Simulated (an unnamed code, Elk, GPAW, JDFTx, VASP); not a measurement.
**TaN: energy against volume and a worked fit**

```
CELL_PARAMETERS angstrom
0.00000 2.21132 2.21132
2.21132 0.00000 2.21132
2.21132 2.21132 0.00000
ATOMIC_POSITIONS crystal
Ta 0.50000 0.50000 0.50000
N 0.00000 0.00000 0.00000
```

The cell comes from a database or a generator and needn't be the stable form of this composition.

The cell was scaled at fixed shape and fractions and run with VASP, PBE PAW files N, Ta_pv, 520 eV; PBEsol, k mesh 10 × 10 × 10 on the cell of 2 atoms, fermi-dirac occupations of 0.05 eV, no spin polarisation, no spin-orbit coupling. The potentials were made for PBE. Energies are those that the program minimises, any entropy of the smearing included. For a metal such a mesh isn't converged to the digits shown.

```csv
V (Å³/atom),energy over the lowest row (meV/atom)
10.1645,11.96
10.3807,?
10.5970,0.00
10.8133,8.79
11.0295,26.05
11.2458,50.88
11.4621,82.46
```

Problem. Fit the third-order Birch-Murnaghan form, give V0, B0 and B′, and predict the energy left open.

Solution. With y = (V0/V)^(2/3), E = E0 + (9 V0 B0/16) [(y - 1)³ B′ + (y - 1)² (6 - 4y)]. Least squares through the rows shown give V0 = 10.5025 Å³/atom, E0 = -0.94 meV, B0 = 357.7 GPa (1 eV/Å³ = 160.218 GPa) and B′ = 4.49, with a largest miss of 0.01 meV. At V = 10.3807 the form with these constants gives 0.67 meV; the run gave 0.67 meV an atom. Other set-ups at this level, from all their volumes (Å³/atom, GPa): Elk, all-electron APW+lo, large basis: V0 10.468, B0 353.9; GPAW, PAW data sets generated for this functional: V0 10.479, B0 356.5; JDFTx, PseudoDojo-SR-PBEsol-0.4.1-standard with smoothed tails: V0 10.455, B0 355.4; the unnamed code, all-electron LAPW, scalar-relativistic: V0 10.469, B0 354.2.

The fit places the minimum between the open volume and the lowest row shown, so recovering 0.67 meV tests interpolation near the bottom of the well, not extrapolation. A bulk modulus of 357.7 GPa marks a very stiff lattice, as expected for a group 5 mononitride: Ta 5d-N 2p bonding states are filled, and the remaining d electrons enter metallic states of largely t2g character. Compression raises both the overlap repulsion and the kinetic energy of the electrons, which makes the well steeper on the small-volume side.

The two all-electron results nearly coincide, whereas VASP gives both the largest volume and the largest bulk modulus. Since a larger equilibrium volume normally goes with a softer lattice, the offset isn't a simple shift along a common curve and probably reflects the treatment of the Ta core. Stiffness under uniform compression doesn't establish hardness or resistance to shear, nor does it make this rocksalt arrangement the ground state; hexagonal forms of TaN are known to be favoured at this composition.

Wall-clock times with 2 atoms in the input, where recorded: PBEsol equation of state in the unnamed code, 1.9 min on one thread. Each time covers all that its run computed. The hosts were shared with other jobs. The unnamed code was a development build.
